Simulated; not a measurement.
# HfH2: stress in a strained cell

Aim: deform HfH2 (equal xy, yz and zx engineering shear strains of +1 %) and compute stress, forces and field gradients with LAPW, PAW and all-electron datasets made for the crystal.

Computed with an electronic-structure code (DFT LDA, scalar-relativistic, unless a step's input says otherwise).

### Step 1. The system as given

The structure is tetragonal, space group I4/mmm (No. 139). The conventional cell has a = 3.478 Å, b = 3.478 Å, c = 4.361 Å, α = 90.00°, β = 90.00°, γ = 90.00°. Hf (site symmetry 4/mmm) has 8 H at 2.05 Å in its first shell of neighbours. H (site symmetry -4m2) has 4 Hf at 2.05 Å in its first shell of neighbours.

Coordinates:

```
CELL_PARAMETERS angstrom
-1.73900 1.73900 2.18050
1.73900 -1.73900 2.18050
1.73900 1.73900 -2.18050
ATOMIC_POSITIONS crystal
Hf 0.00000 0.00000 0.00000
H 0.75000 0.25000 0.50000
H 0.25000 0.75000 0.50000
```

Atoms are numbered in the order of the input: Hf1, H2, H3.

### Step 2. After the deformation

Space group I4/mmm before, C2/m after.

### Step 3. LAPW, all electrons

input.yaml

```yaml
crystal:
  lattice:
    - [-1.7194025, 1.7412075, 2.1805]
    - [1.7412075, -1.7194025, 2.1805]
    - [1.7367925, 1.7367925, -2.16311]
  atoms:
    - { symbol: Hf, position: [0.0, 0.0, 0.0] }
    - { symbol: H, position: [0.75, 0.25, 0.5] }
    - { symbol: H, position: [0.25, 0.75, 0.5] }
kpoints:
  mp_grid: { grid: [12, 12, 12] }
  band_path:
    path:
      - [0.0, 0.0, 0.0]
      - [0.0, 0.0, -0.5]
      - [-0.3198102538, 0.3198102538, -0.5]
      - [0.3198102538, 0.6801897462, -0.5]
      - [0.5, 0.5, -0.5]
      - [0.0, 0.0, 0.0]
      - [-0.5, 0.5, 0.0]
      - [0.0, 0.5, -0.5]
      - [0.0, 0.0, 0.0]
    npoints: 5
scf:
  occupations: { method: fermi_dirac, width: 0.03 }
hamiltonian:
  xc: lda
  pseudopotentials: { kind: all_electron, lapw: { basis_error: 0.0005 } }
output:
  forces: true
  stress: true
  eigenvalues: true
```

Command:

```bash
$ dft run input.yaml --threads 1 --pin off --max-ram 4096MiB --backend cpu --events-out ev --progress --plain --runs-dir out
```

Output (excerpt; [...] marks lines left out):

```text
LAPW: plane waves up to 9.147 Å⁻¹, error target 5.0e-4 eV per atom; small_component_spin mean_spin; H in spheres of 0.662 Å, 1 of its electrons in bands, Dirac shells []; Hf in spheres of 1.381 Å, 42 of its electrons in bands, Dirac shells []
[...]
Pseudopotentials: kind: all_electron
Pseudopotential: Hf, LAPW, valence charge 42, Koelling and Harmon's equation, gaussian nucleus
Pseudopotential: H, LAPW, valence charge 1, Koelling and Harmon's equation, gaussian nucleus
Functional definition: SPW92
[...]
Crystal: 3 atoms, lattice volume = 26.374 Å³
Basis set: ecut = 318.7394543009149 eV, 335 PW (Γ), exchange–correlation at level 2
Bands: 27, of which v1, the nominal top of the filled ones, is band 22 counted from 1 (21 counted from 0)
Symmetry: 4 space group operations
Space group: C2/m (ITA 12), of the structure as read, at distance tolerance 3.0e-5 Å
k-points: 476 of 1728
[...]
SCF iter   1: F=—  HF=-410039.566722 eV  |F-HF|=—  |Δ(HF+E_count)|=         —  Δρ=6.70e-2  dr2=1.10e0  ethr=2.50e-3  ⟨swp⟩=2.0  Hψ=80445  notcnv=0
[...]
the basis was enlarged: its passes take 354.1 KiB over the memory plan, 1 of 1 planned eigensolver slots
[...]
SCF iter   9: F=-410038.897278 eV  HF=-410038.897278 eV  |F-HF|=2.74e-9  |Δ(HF+E_count)|=   3.18e-7  Δρ=1.04e-5  dr2=2.59e-8  ethr=2.98e-9  ⟨swp⟩=2.0  Hψ=37647  notcnv=0
[...]
NSCF: frozen V_eff on 41 k-points
SCF converged after 9 iterations
Free energy (F): -410038.897278 eV
[...]
E sigma→0 (E₀):  -410038.896374 eV
Entropy (-TS):   -0.001809 eV (-0.603 meV/atom)
Fermi energy:    18.198860 eV
[...]
--- Forces (eV/Å), atoms counted from 1 ---
  atom   1  Hf    -0.00000000     0.00000000     0.00000000
  atom   2  H      0.03962297    -0.03962297    -0.00000000
  atom   3  H     -0.03962297     0.03962297     0.00000000
[...]
--- Stress (GPa, compression-positive) ---
       -8.004763      -0.092067      -0.521279
       -0.092067      -8.004763      -0.521279
       -0.521279      -0.521279      -8.971686
  P = ⅓ Tr σ = -8.3271 GPa (-83.271 kbar)
--- Band table (eV; the first three rows and the last of 476) ---
[...]
```

Run time: 1.8 min. Hardware: 1 thread of Arm Neoverse V2, shared host; peak memory 1.3 GiB.

This run gives: pressure -8.33 GPa; no gap; largest force 0.056 eV/Å.

### Step 4. PAW on the default files

input.yaml

```yaml
crystal:
  lattice:
    - [-1.7194025, 1.7412075, 2.1805]
    - [1.7412075, -1.7194025, 2.1805]
    - [1.7367925, 1.7367925, -2.16311]
  atoms:
    - { symbol: Hf, position: [0.0, 0.0, 0.0] }
    - { symbol: H, position: [0.75, 0.25, 0.5] }
    - { symbol: H, position: [0.25, 0.75, 0.5] }
kpoints:
  mp_grid: { grid: [12, 12, 12] }
scf:
  occupations: { method: fermi_dirac, width: 0.03 }
hamiltonian:
  xc: lda
  pseudopotentials: { kind: paw }
output:
  forces: true
  stress: true
  eigenvalues: true
  efg: { contact_densities: true }
```

Command:

```bash
$ dft run input.yaml --threads 1 --pin off --max-ram 4096MiB --backend cpu --events-out ev --progress --plain --runs-dir out
```

Output (excerpt; [...] marks lines left out):

```text
Hf: output.efg is read without spin–orbit coupling, which moves field gradients at and beside such atoms by some per cent and up to a factor of two; PAW files take it under magnetization.noncollinear and magnetization.spin_orbit
[...]
Pseudopotentials: kind: paw
Pseudopotential: Hf, paw, valence charge 26, recommended cutoff 420 eV (normal)
Pseudopotential: H, paw, valence charge 1, recommended cutoff 420 eV (normal)
[... 1 set-up line as earlier in the session ...]
[...]
Crystal: 3 atoms, lattice volume = 26.374 Å³
Basis set: ecut = 420 eV, 523 PW (Γ)
Bands: 18, of which v1, the nominal top of the filled ones, is band 14 counted from 1 (13 counted from 0)
[... 2 set-up lines as earlier in the session ...]
k-points: 476 of 1728
[...]
--- Stress (GPa, compression-positive) ---
       -8.032384      -0.091953      -0.520566
       -0.091953      -8.032384      -0.520566
       -0.520566      -0.520566      -8.994165
  P = ⅓ Tr σ = -8.3530 GPa (-83.530 kbar)
--- PAW observables at the nuclei: V_zz in 10²¹ V/m², potentials from the cell's mean, atoms counted from 1 ---
  atom   1  Hf V_zz =    -3.965767   η = 0.3572   by run symmetry: allowed
            electrostatic potential = -14181.439711 V   contact ρ = 7500112.446590 e/Å³
  atom   2  H  V_zz =    -0.036155   η = 0.7100   by run symmetry: allowed
            electrostatic potential = -50.736944 V   contact ρ = 2.813607 e/Å³
  atom   3  H  V_zz =    -0.036155   η = 0.7100   by run symmetry: allowed
            electrostatic potential = -50.736944 V   contact ρ = 2.813607 e/Å³
--- Band table (eV; the first three rows and the last of 476) ---
  k-point 0: bands = ["-44.4809", "-12.9761", "-12.9589", "-12.9094", "5.4087", "5.5137", "5.5157", "5.5219", "5.5436", "5.5460", "5.5748", "6.7655", "16.9440", "17.3982", "17.4830", "18.2287", "19.7536", "21.0845"]
[...]
```

Wall time 12 s (1 thread of Arm Neoverse V2, shared host); peak memory 0.5 GiB.

Result: pressure -8.35 GPa; no gap; largest force 0.056 eV/Å; Vzz Hf1 -3.97 (η = 0.36), H2 -0.04 (η = 0.71) (10²¹ V/m²).

### Step 5. All-electron PAW on datasets made for the crystal

Edit input.yaml of step 4 so:

```diff
@@ -15,3 +15,3 @@
   xc: lda
-  pseudopotentials: { kind: paw }
+  pseudopotentials: { kind: all_electron, datasets: crystal }
 output:
```

Command:

```bash
$ dft run input.yaml --threads 1 --pin off --max-ram 4096MiB --backend cpu --events-out ev --progress --plain --runs-dir out
```

Output (excerpt; [...] marks lines left out):

```text
[...]
band count auto-derived: 20 (N_el = 28.0; filled up to band 14; 18 by the electrons, moments and atoms)
Hf: output.efg is read without spin–orbit coupling, which moves field gradients at and beside such atoms by some per cent and up to a factor of two; PAW files take it under magnetization.noncollinear and magnetization.spin_orbit
[...]
[... 1 set-up line as earlier in the session ...]
Pseudopotential: Hf, paw, valence charge 26, recommended cutoff 420 eV (normal), Koelling and Harmon's equation, gaussian nucleus
Pseudopotential: H, paw, valence charge 1, recommended cutoff 420 eV (normal), Koelling and Harmon's equation, gaussian nucleus
[... 1 set-up line as earlier in the session ...]
[...]
Crystal: 3 atoms, lattice volume = 26.374 Å³
Basis set: ecut = 420 eV, 523 PW (Γ)
Bands: 20, of which v1, the nominal top of the filled ones, is band 14 counted from 1 (13 counted from 0)
[... 1 set-up line as earlier in the session ...]
[...]
--- Stress (GPa, compression-positive) ---
       -8.005638      -0.092105      -0.521255
       -0.092105      -8.005638      -0.521255
       -0.521255      -0.521255      -8.971977
  P = ⅓ Tr σ = -8.3278 GPa (-83.278 kbar)
--- PAW observables at the nuclei: V_zz in 10²¹ V/m², potentials from the cell's mean, atoms counted from 1 ---
  atom   1  Hf V_zz =    -4.153728   η = 0.3455   by run symmetry: allowed
            electrostatic potential = -14175.527872 V   contact ρ = 7496460.446332 e/Å³
  atom   2  H  V_zz =    -0.034041   η = 0.8219   by run symmetry: allowed
            electrostatic potential = -50.748856 V   contact ρ = 2.818949 e/Å³
  atom   3  H  V_zz =    -0.034041   η = 0.8219   by run symmetry: allowed
            electrostatic potential = -50.748856 V   contact ρ = 2.818949 e/Å³
--- Band table (eV; the first three rows and the last of 476) ---
  k-point 0: bands = ["-44.2125", "-12.7083", "-12.6913", "-12.6421", "5.6785", "5.7828", "5.7846", "5.7916", "5.8136", "5.8159", "5.8438", "7.0308", "17.2137", "17.6624", "17.7473", "18.4931", "20.0183", "21.3487"]
[...]
```

Run time: 81 s. Hardware: 1 thread of Arm Neoverse V2, shared host; peak memory 1.4 GiB.

In short: pressure -8.33 GPa; no gap; largest force 0.056 eV/Å; Vzz Hf1 -4.15 (η = 0.35), H2 -0.03 (η = 0.82) (10²¹ V/m²).

### Step 6. Stress and forces compared

Stress (GPa, compression positive):

| method | xx | yy | zz | yz | xz | xy |
| --- | --- | --- | --- | --- | --- | --- |
| LAPW | -8.00 | -8.00 | -8.97 | -0.52 | -0.52 | -0.09 |
| PAW | -8.03 | -8.03 | -8.99 | -0.52 | -0.52 | -0.09 |
| crystal datasets | -8.01 | -8.01 | -8.97 | -0.52 | -0.52 | -0.09 |

Forces (eV/Å):

```csv
atom,LAPW x,LAPW y,LAPW z,PAW x,PAW y,PAW z,crystal datasets x,crystal datasets y,crystal datasets z
Hf1,0.000,0.000,0.000,0.000,0.000,0.000,0.000,0.000,0.000
H2,0.040,-0.040,0.000,0.040,-0.040,0.000,0.040,-0.040,0.000
H3,-0.040,0.040,0.000,-0.040,0.040,0.000,-0.040,0.040,0.000
```

| method | pressure (GPa) | largest force (eV/Å) | Vzz Hf1 (10²¹ V/m²) | Vzz H2 (10²¹ V/m²) | SCF cycles, by the record's count |
| --- | --- | --- | --- | --- | --- |
| LAPW | -8.33 | 0.056 | – | – | 9 |
| PAW | -8.35 | 0.056 | -3.97 | -0.04 | 7 |
| crystal datasets | -8.33 | 0.056 | -4.15 | -0.03 | 10 |

### Step 7. Results

| quantity | value |
| --- | --- |
| pressure | LAPW -8.33, PAW -8.35, crystal datasets -8.33 GPa |
| largest shear or deviatoric stress (LAPW) | 0.64 GPa |

**Reading.** The largest part of the stress beyond the pressure is 0.64 GPa in size, in the zz component; the atoms are carried along and not relaxed. No run of the undeformed cell stands beside it, so pressure and stress hold what the given cell had before the change, as far as its symmetry allows. PAW: stress within 0.03 GPa of LAPW, forces within 1 meV/Å. Crystal datasets: stress within 0.01 GPa of LAPW, forces within 1 meV/Å. Spin-orbit coupling is left out, though the cell holds Hf; in elements this heavy it can shift bands and gaps by tenths of an eV.
